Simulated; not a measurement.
# Nb2N: tests of the settings

One table from this session's results is given with a row withheld; the runs are named, their logs left out.

Computed with an electronic-structure code (DFT PBE, scalar-relativistic, plane waves, PAW, unless a step's input says otherwise).

### The structure to begin with

It takes space group P-31m (No. 162, trigonal). The conventional cell has a = 5.335 Å, b = 5.335 Å, c = 5.012 Å, α = 90.00°, β = 90.00°, γ = 120.00°. Nb (site symmetry m) has 3 N at 2.17 to 2.18 Å in its first shell of neighbours. Around N (site symmetry 32) lie 6 Nb at 2.18 Å. N (site symmetry -3m) is surrounded by 6 Nb at 2.17 Å.

As a file:

```cif
data_structure
_symmetry_space_group_name_H-M 'P 1'
_symmetry_Int_Tables_number 1
_cell_length_a 5.3347
_cell_length_b 5.3347
_cell_length_c 5.0121
_cell_angle_alpha 90.000
_cell_angle_beta 90.000
_cell_angle_gamma 120.000
_cell_volume 123.53
loop_
_atom_site_label
_atom_site_type_symbol
_atom_site_fract_x
_atom_site_fract_y
_atom_site_fract_z
_atom_site_occupancy
Nb1 Nb 0.00000 0.33417 0.75230 1
Nb2 Nb 0.33417 0.00000 0.75230 1
Nb3 Nb 0.66583 0.66583 0.75230 1
Nb4 Nb 0.00000 0.66583 0.24770 1
Nb5 Nb 0.66583 0.00000 0.24770 1
Nb6 Nb 0.33417 0.33417 0.24770 1
N1 N 0.66667 0.33333 0.50000 1
N2 N 0.33333 0.66667 0.50000 1
N3 N 0.00000 0.00000 0.00000 1
```

The structure comes from the Materials Project (structure only); it is used as listed.

### The base input

The input, input.yaml:

```yaml
crystal:
  lattice:
    - [5.33466798, 0.0, 0.0]
    - [-2.66733399, 4.6199579914, 0.0]
    - [0.0, 0.0, 5.0121240201]
  atoms:
    - { symbol: Nb, position: [0.0, 0.3341668, 0.75229846] }
    - { symbol: Nb, position: [0.3341668, 0.0, 0.75229846] }
    - { symbol: Nb, position: [0.6658332, 0.6658332, 0.75229846] }
    - { symbol: Nb, position: [0.0, 0.6658332, 0.24770154] }
    - { symbol: Nb, position: [0.6658332, 0.0, 0.24770154] }
    - { symbol: Nb, position: [0.3341668, 0.3341668, 0.24770154] }
    - { symbol: "N", position: [0.66666667, 0.33333333, 0.5] }
    - { symbol: "N", position: [0.33333333, 0.66666667, 0.5] }
    - { symbol: "N", position: [0.0, 0.0, 0.0] }
basis:
  ecutwfc: 420
kpoints:
  mp_grid: { grid: [12, 12, 8] }
hamiltonian:
  xc: pbe
scf:
  occupations: { method: gaussian, width: 0.1 }
output:
  forces: true
  stress: true
  eigenvalues: true
  populations: true
  write_density: true
  write_potential: true
  elf: true
  volumetric_format: npy
```

Its results, from an earlier run: -3163.7906 eV/atom at zero smearing, pressure -3.10 GPa, largest force 0.127 eV/Å, no gap on the mesh, in 7 SCF cycles and 72 s.

The first run:

The input, input.yaml:

```yaml
crystal:
  lattice:
    - [5.33466798, 0.0, 0.0]
    - [-2.66733399, 4.6199579914, 0.0]
    - [0.0, 0.0, 5.0121240201]
  atoms:
    - { symbol: Nb, position: [0.0, 0.3341668, 0.75229846] }
    - { symbol: Nb, position: [0.3341668, 0.0, 0.75229846] }
    - { symbol: Nb, position: [0.6658332, 0.6658332, 0.75229846] }
    - { symbol: Nb, position: [0.0, 0.6658332, 0.24770154] }
    - { symbol: Nb, position: [0.6658332, 0.0, 0.24770154] }
    - { symbol: Nb, position: [0.3341668, 0.3341668, 0.24770154] }
    - { symbol: "N", position: [0.6666666667, 0.3333333333, 0.5] }
    - { symbol: "N", position: [0.3333333333, 0.6666666667, 0.5] }
    - { symbol: "N", position: [0.0, 0.0, 0.0] }
basis:
  ecutwfc: 420
kpoints:
  mp_grid: { grid: [1, 1, 1] }
hamiltonian:
  xc: pbe
scf:
  occupations: { method: gaussian, width: 0.1 }
output:
  forces: true
  stress: true
  eigenvalues: true
```

Started as:

```sh
> dft run input.yaml --threads 2 --pin off --max-ram 5120MiB --backend cpu --events-out ev --progress --plain --runs-dir out
```

Steps of the session up to this table: K-point mesh: 1×1×1; K-point mesh: 3×3×2; K-point mesh set to 3×3×4; K-point mesh set to 6×6×4; K-point mesh: 6×6×6; K-point mesh: 6×6×8; K-point mesh: 12×12×10; K-point mesh set to 12×12×12; K-point mesh: 18×18×14; K-point mesh set to 18×18×16.

One of the session's tables, all rows but one given; the rest of the session is left out.

| mesh | ΔE (meV/atom) | largest change of a force component (eV/Å) |
| --- | --- | --- |
| 1×1×1 | 533 | 0.650 |
| 3×3×2 | 18.4 | 0.126 |
| 3×3×4 | 2.25 | 0.034 |
| 6×6×4 | -1.76 | 0.042 |
| 6×6×6 | ? | ? |
| 6×6×8 | 0.21 | 0.012 |
| 12×12×8 | 0.09 | 0.008 |
| 12×12×10 | 0.29 | 0.002 |
| 12×12×12 | 0.06 | 0.003 |
| 18×18×14 | -0.05 | 0.001 |
| 18×18×16 | 0.00 | 0.000 |

Q: Estimate the row for 6×6×6 from the others.

As computed: ΔE (meV/atom): -0.54; largest change of a force component (eV/Å): 0.014. In the column «ΔE (meV/atom)» it lies between 6×6×4 (-1.76) and 18×18×14 (-0.05).

Limits of these values: The error changes sign along the series, since a k mesh isn't variational, and a metal needs dense meshes to resolve its Fermi surface. Spin polarisation is off in the runs that give these values; a magnetic solution could lie lower.

Run times: 11 of the runs behind this (PBE single point; inputs of 9 atoms) took 1.8 s to 3.5 min of wall time each (median 18 s), on 2 threads of Intel Xeon at 2.5 GHz (Skylake/Cascade Lake). The hosts were shared, so the times are rough. The program was a development build.
